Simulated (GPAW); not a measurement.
# Ni (Im-3m) in GPAW: equation of state with r2SCAN

Aim: the equation of state of Ni with r2SCAN.

Program: GPAW 26.7.0. These are calculated values, not measurements. Logs are shortened: lines on timing, memory, paths and dates and some standing lists are left out, and cuts for length are marked. The log counts tension as positive stress, the text compression.

### 1 Starting point

Symmetry: Im-3m, No. 229, cubic system. Conventional cell: a = 2.767 Å, b = 2.767 Å, c = 2.767 Å, α = 90.00°, β = 90.00°, γ = 90.00°. Ni (site symmetry m-3m) is surrounded by 8 Ni at 2.40 Å.

This isn't the form of Ni at room conditions, which is fcc.

### 2 Equation of state, r2SCAN, collinear spin, ferromagnetic start

Input file run.py:

```python
from ase import Atoms
from ase.eos import EquationOfState
from ase.io import Trajectory
from ase.units import GPa
from gpaw import GPAW, PW

atoms = Atoms(['Ni'],
              cell=[[-1.38371547, 1.38371547, 1.38371547],
                    [1.38371547, -1.38371547, 1.38371547],
                    [1.38371547, 1.38371547, -1.38371547]],
              scaled_positions=[[0.0, 0.0, 0.0]],
              pbc=True)
atoms.set_initial_magnetic_moments([1.0])

traj = Trajectory('eos.traj', 'w')
volumes, energies = [], []
for x in [0.94, 0.96, 0.98, 1.0, 1.02, 1.04, 1.06]:
    a = atoms.copy()
    a.set_cell(atoms.cell * x**(1 / 3), scale_atoms=True)
    calc = GPAW(mode=PW(600),
                xc='MGGA_X_R2SCAN+MGGA_C_R2SCAN',
                kpts={'size': (13, 13, 13), 'gamma': True},
                occupations={'name': 'fermi-dirac', 'width': 0.05},
                nbands=17,
                convergence={'density': 1e-05, 'energy': 1e-05},
                maxiter=150,
                txt=f'eos-{x:.2f}.txt')
    a.calc = calc
    energies.append(a.get_potential_energy(force_consistent=True))
    volumes.append(a.get_volume())
    p = -a.get_stress()[:3].mean() / GPa
    calc.write(f'eos-{x:.2f}.gpw')
    traj.write(a)
    print(f'{x:.2f} {volumes[-1]:10.4f} A^3 {energies[-1]:14.6f} eV {p:9.3f} GPa', flush=True)

v0, e0, B = EquationOfState(volumes, energies, eos='birchmurnaghan').fit()
print(f'V0 = {v0:.4f} A^3, E0 = {e0:.6f} eV, B0 = {B / GPa:.2f} GPa')
```

Potentials or basis: GPAW PAW data sets (gpaw-data 1.2.1), pw.

Run with:

```console
> OMP_NUM_THREADS=1 python run.py
```

The program printed:

```text
__  _  _
 | _ |_)|_||  |
 |__||  | ||/\| - 26.7.0

Input parameters:
  mode=PW(ecut=600.0),
  convergence={'density': 1e-05, 'energy': 1e-05},
  kpts=MonkhorstPack(size=(13, 13, 13), gamma=True),
  maxiter=150,
  nbands=17,
  occupations=Occupations(name='fermi-dirac', width=0.05),
  xc=XC(name='MGGA_X_R2SCAN+MGGA_C_R2SCAN')

Diagonalizing LCAO Hamiltonian
Converting LCAO to pw mode

       Ni

Atoms  # Å, Bohr magnetons
|   | symbol |        x |        y |        z |    initial magnetic moments |
|---|--------|----------|----------|----------|-----------------------------|
| 0 |     Ni | 0.000000 | 0.000000 | 0.000000 | ( 0.0000,  0.0000,  1.0000) |

Unit cell  # Å
| periodic |         x |         y |         z |  lengths |     angles |
|----------|-----------|-----------|-----------|----------|------------|
|      yes | -1.355468 |  1.355468 |  1.355468 | 2.347740 | 109.471221 |
|      yes |  1.355468 | -1.355468 |  1.355468 | 2.347740 | 109.471221 |
|      yes |  1.355468 |  1.355468 | -1.355468 | 2.347740 | 109.471221 |

Number of symmetries: 48
Symmetry operations  # r_c * U_cc + t_c -> r_c
|    | kind |            matrix            |
|----|------|------------------------------|
|  0 |  σ   |  1, 1, 1,  0, 0,-1,  0,-1, 0 |
|  1 |  C4  |  1, 1, 1,  0, 0,-1, -1, 0, 0 |
|  2 |  C2  |  1, 1, 1,  0,-1, 0,  0, 0,-1 |
|  3 |  S6  |  1, 1, 1,  0,-1, 0, -1, 0, 0 |
|  4 |  S6  |  1, 1, 1, -1, 0, 0,  0, 0,-1 |
|  5 |  C4  |  1, 1, 1, -1, 0, 0,  0,-1, 0 |
|  6 |  E   |  1, 0, 0,  0, 1, 0,  0, 0, 1 |
|  7 |  σ   |  1, 0, 0,  0, 1, 0, -1,-1,-1 |
|  8 |  σ   |  1, 0, 0,  0, 0, 1,  0, 1, 0 |
|  9 |  C3  |  1, 0, 0,  0, 0, 1, -1,-1,-1 |
| 10 |  C3  |  1, 0, 0, -1,-1,-1,  0, 1, 0 |
| 11 |  σ   |  1, 0, 0, -1,-1,-1,  0, 0, 1 |
| 12 |  σ   |  0, 1, 0,  1, 0, 0,  0, 0, 1 |
| 13 |  C2  |  0, 1, 0,  1, 0, 0, -1,-1,-1 |
| 14 |  C3  |  0, 1, 0,  0, 0, 1,  1, 0, 0 |
| 15 |  S4  |  0, 1, 0,  0, 0, 1, -1,-1,-1 |
| 16 |  S4  |  0, 1, 0, -1,-1,-1,  1, 0, 0 |
| 17 |  C3  |  0, 1, 0, -1,-1,-1,  0, 0, 1 |
| 18 |  C3  |  0, 0, 1,  1, 0, 0,  0, 1, 0 |
| 19 |  S4  |  0, 0, 1,  1, 0, 0, -1,-1,-1 |
| 20 |  σ   |  0, 0, 1,  0, 1, 0,  1, 0, 0 |
| 21 |  C3  |  0, 0, 1,  0, 1, 0, -1,-1,-1 |
| 22 |  C2  |  0, 0, 1, -1,-1,-1,  1, 0, 0 |
| 23 |  S4  |  0, 0, 1, -1,-1,-1,  0, 1, 0 |
| 24 |  C4  |  0, 0,-1,  1, 1, 1,  0,-1, 0 |
| 25 |  σ   |  0, 0,-1,  1, 1, 1, -1, 0, 0 |
| 26 |  S6  |  0, 0,-1,  0,-1, 0,  1, 1, 1 |
| 27 |  C2  |  0, 0,-1,  0,-1, 0, -1, 0, 0 |
| 28 |  C4  |  0, 0,-1, -1, 0, 0,  1, 1, 1 |
| 29 |  S6  |  0, 0,-1, -1, 0, 0,  0,-1, 0 |
| 30 |  S6  |  0,-1, 0,  1, 1, 1,  0, 0,-1 |
| 31 |  C4  |  0,-1, 0,  1, 1, 1, -1, 0, 0 |
| 32 |  C4  |  0,-1, 0,  0, 0,-1,  1, 1, 1 |
| 33 |  S6  |  0,-1, 0,  0, 0,-1, -1, 0, 0 |
| 34 |  σ   |  0,-1, 0, -1, 0, 0,  1, 1, 1 |
| 35 |  C2  |  0,-1, 0, -1, 0, 0,  0, 0,-1 |
| 36 |  C2  | -1, 0, 0,  1, 1, 1,  0, 0,-1 |
| 37 |  S6  | -1, 0, 0,  1, 1, 1,  0,-1, 0 |
| 38 |  S6  | -1, 0, 0,  0, 0,-1,  1, 1, 1 |
| 39 |  C2  | -1, 0, 0,  0, 0,-1,  0,-1, 0 |
| 40 |  C2  | -1, 0, 0,  0,-1, 0,  1, 1, 1 |
| 41 |  i   | -1, 0, 0,  0,-1, 0,  0, 0,-1 |
| 42 |  S4  | -1,-1,-1,  1, 0, 0,  0, 1, 0 |
| 43 |  C3  | -1,-1,-1,  1, 0, 0,  0, 0, 1 |
| 44 |  C3  | -1,-1,-1,  0, 1, 0,  1, 0, 0 |
| 45 |  σ   | -1,-1,-1,  0, 1, 0,  0, 0, 1 |
| 46 |  S4  | -1,-1,-1,  0, 0, 1,  1, 0, 0 |
| 47 |  C2  | -1,-1,-1,  0, 0, 1,  0, 1, 0 |

BZ-sampling:
  Number of BZ points: 2197
  Number of IBZ points: 84

  Monkhorst-Pack size: [13, 13, 13]
  Monkhorst-Pack shift: [0, 0, 0]

K-points  # in reciprocal-cell coordinates
|     |                                coordinates |     weight |
|-----|--------------------------------------------|------------|
|   0 | (  0.00000000,   0.00000000,   0.00000000) | 0.00045517 |
|   1 | (  0.07692308,   0.00000000,   0.00000000) | 0.00546199 |
|   2 | (  0.07692308,   0.07692308,  -0.07692308) | 0.00273100 |
|   3 | (  0.15384615,   0.00000000,  -0.07692308) | 0.01092399 |
|   4 | (  0.15384615,   0.00000000,   0.00000000) | 0.00546199 |
|   5 | (  0.15384615,   0.07692308,  -0.07692308) | 0.01092399 |
|   6 | (  0.15384615,   0.15384615,  -0.15384615) | 0.00273100 |
|   7 | (  0.23076923,  -0.07692308,  -0.07692308) | 0.00364133 |
|   8 | (  0.23076923,   0.00000000,  -0.07692308) | 0.02184797 |
|   9 | (  0.23076923,   0.00000000,   0.00000000) | 0.00546199 |
| ... |                                            |            |
|  83 | (  0.46153846,   0.46153846,   0.46153846) | 0.00364133 |

Plane wave coefficients: 350
Cutoff: 600.0 eV

Spin-components: 2 (collinear spins)
Bands:           17
Projectors:      6
Spin-degeneracy: 1
Datatype:        complex128

Parallelization:
  kpt:    1
  domain: 1
  band:   1

Density:
  Valence electrons: 16.0
  Components: 2
  Grid points: [14 14 14]
  Charge: 0.0  # |e|

Potential:
  Grid points: [14 14 14]

species:
  Ni:
    name:    Nickel
    Z:       28.0
    valence: 16
    core:    12
    charge:  0.0  # [|e|]
    compensation charges:
      type: gauss
      rc: 0.36  # [Å]
      lmax: 2
    cutoffs:
      filter: 2.14  # [Å]
      core: 1.98  # [Å]
    projectors
    | kind |    occ | energy [eV] | rcut [Å] |
    |------|--------|-------------|----------|
    |   4s |  2.000 |      -5.642 |    1.164 |
    |   3p |  6.000 |     -71.394 |    1.207 |
    |   4p |  0.000 |      -1.226 |    1.207 |
    |   3d |  8.000 |      -8.875 |    1.138 |
    |    s |        |      21.570 |    1.164 |
    |    d |        |      18.337 |    1.138 |

    Using partial waves for Ni as LCAO basis

Reference energy: -41367.998447  # eV

eigensolver:
  PPCG
  Converge bands: occupied
  niter=2

density mixing:
  MSR1-Mixer
  Pratt-step length: 0.05
  Maximum mixing coefficient: 0.75
  Old densities: 10
  SVD Regularization: 0.005
  Good broyden scale: 1.0
  Trust region scale: 1.0
  Backstep threshold: 4.0
  History deletion threshold: 6.0
  Fourier metric: weight=20.0, sigma=0.015

occupation numbers:
  Fermi-Dirac:
    width: 0.0500  # eV

poisson solver:
  ecut: 4800.0  # eV

xc functional:
  name: MGGA_X_R2SCAN+MGGA_C_R2SCAN with 2 nearest neighbor stencil

convergence criteria:
- Maximum integral of absolute [dens]ity change: 1e-05 electrons / valence electron
- Maximum [total energy] change in last 3 cyles: 1e-05 eV / valence electron
- Maximum integral of absolute [eigenst]ate change: 4e-08 eV^2 / valence electron
maximum number of iterations: 150

SCF iterations
|iter     | |      energy | eigst |  dens |  magmom |
|---------|-|-------------|-------|-------|---------|
|iter:   1| |  -13.682606 | -0.01 |       |  +1.0009|
|iter:   2| |  -12.496402 | -1.81 | -1.55 |  +0.9862|
|iter:   3| |  -37.016567 | -0.18 | -1.45 |  -1.9214|
|iter:   4| |  -12.024932 | -0.19 | -0.27 |  +0.9433|
|iter:   5| |  -12.498085 | -2.57 | -1.30 |  +0.9724|
|iter:   6| |  -12.538051 | -3.06 | -1.49 |  +0.8823|
|iter:   7| |  -12.579573 | -3.86 | -1.60 |  +0.8189|
|iter:   8| |  -12.639935 | -2.77 | -1.72 |  +0.7161|
|iter:   9| |  -12.655672 | -4.28 | -1.84 |  +0.7102|
|iter:  10| |  -12.649353 | -5.36 | -1.75 |  +0.7035|
|iter:  11| |  -12.649760 | -4.99 | -1.81 |  +0.6960|
|iter:  12| |  -12.637651 | -3.75 | -1.85 |  +0.6674|
|iter:  13| |  -12.638339 | -4.73 | -2.49 |  +0.6505|
|iter:  14| |  -12.638368 | -5.62 | -2.93 |  +0.6472|
|iter:  15| |  -12.638445c| -5.61 | -3.29 |  +0.6453|
|iter:  16| |  -12.638461c| -7.12 | -4.14 |  +0.6453|
|iter:  17| |  -12.638469c| -7.72c| -4.33 |  +0.6451|
|iter:  18| |  -12.638474c| -7.85c| -4.54 |  +0.6449|
|iter:  19| |  -12.638474c| -7.82c| -5.15c|  +0.6449|

Converged in 19 steps
Energy contributions relative to reference atoms: (reference = -41367.998447)

Energy contributions:
  Kinetic:          19.581241
  Coulomb:         -15.788268
  Zero:              0.061031
  External:          0.000000
  Xc:              -16.487818
  Entropy:          -0.009321
  Spinorbit:         0.000000
  ----------------------------
  Free energy:     -12.643135
  Extrapolated:    -12.638474

dipole moment: (-2.765535, -2.765535, -2.765535)  # |e|*Ang

Total magnetic moment: (0.000000, 0.000000, 0.644947)

Local magnetic moments
|        x |        y |        z |
|----------|----------|----------|
| 0.000000 | 0.000000 | 0.692662 |  # Ni   0

Fermi level: 9.522
Eigenvalues  # (at kpt = [0.000, 0.000, 0.000])
| band index |      eig [eV] | occ [0-1] |      eig [eV] | occ [0-1] |
|------------|---------------|-----------|---------------|-----------|
|          0 |       -56.741 |     1.000 |       -55.583 |     1.000 |
|          1 |       -56.741 |     1.000 |       -55.583 |     1.000 |
|          2 |       -56.741 |     1.000 |       -55.583 |     1.000 |
|          3 |        -0.544 |     1.000 |        -0.822 |     1.000 |
|          4 |         6.572 |     1.000 |         7.739 |     1.000 |
|          5 |         6.572 |     1.000 |         7.739 |     1.000 |
[... 9 lines left out ...]
|         15 |        44.790 |     0.000 |        45.209 |     0.000 |
|         16 |        44.790 |     0.000 |        45.209 |     0.000 |

No gap
No difference between direct/indirect transitions

Stress tensor  # eV/Ang^3
|         x |         y |         z |
|-----------|-----------|-----------|
| -0.127718 |  0.000000 |  0.000000 |
|  0.000000 | -0.127718 | -0.000000 |
|  0.000000 | -0.000000 | -0.127718 |

# Writing to eos-0.94.gpw (mode='')
```

Run time: 10 min. Hardware: 1 thread of Arm Neoverse V2, shared host; peak memory 0.62 GiB.

Results:

```yaml
Equilibrium_volume: "10.79 Å³/atom (rough: see the caveat)"
Bulk_modulus: 213 GPa (rough)
```

Energy against volume, from the lowest point:
```tsv
volume (Å³/atom)	energy (meV/atom)
9.962	49.31
10.174	26.31
10.385	10.93
10.597	2.40
10.809	0.00
11.021	3.10
11.233	11.13
```

Caveat: the stock nickel data set gives pressures a few GPa off other programs; the PAW data sets were made with another functional, which shifts forces and pressure a little.
